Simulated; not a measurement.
AlAs: strain energy, fitted

AlAs, P6_3mc, a = 4.042 Å, c = 6.641 Å. This isn't the usual stable structure of the compound. The program: PBE, PAW, 420 eV, Γ-centred 12×12×4 mesh on 4 atoms, Gaussian smearing 0.02 eV; no spin polarisation. Series: strain along c alone, the other axes held, atoms relaxed; x is the strain in per cent. y is the free energy over the unstrained cell, V0 = 23.487 Å³/atom.

| x (%) | y (meV/atom) |
| --- | --- |
| -3.0 | ? |
| -2.0 | 4.33 |
| -1.0 | 1.09 |
| 0.0 | 0.00 |
| 1.0 | 0.98 |
| 2.0 | 3.94 |
| 3.0 | 8.80 |

Question: Fit y = c2 x² + c3 x³ to the other rows, turn c2 into a modulus, and predict the missing energy.

Answer: Least squares on the rows shown. y = 1.039 x² − 0.02100 x³. In eV per unit strain² c2 is 10.39; this is C33 with relaxed ions (E = ½ C33 V0 ε²): 2 × 10.39 × 160.2 / (23.487) = 142 GPa. The unstrained cell keeps some stress along the strain, worth a slope of -0.03 meV/atom per %, which the form leaves out. At x = -3.0 the fit asked for gives 9.92 meV/atom. The run gave 9.78 meV/atom, so the fit is 0.14 meV/atom too high, a small miss on the scale of the series.

Run times: 13 of the runs behind this (inputs of 4 atoms) took 8.6 to 22 s of wall time each (median 17 s), on one thread of Arm Neoverse V1 or Arm Neoverse V2. Among them: PBE single point, 8.6 s; PBE relaxation (5 runs), 21 to 22 s each. Each time covers all that its run computed. The hosts were shared with other jobs. The program was a development build.
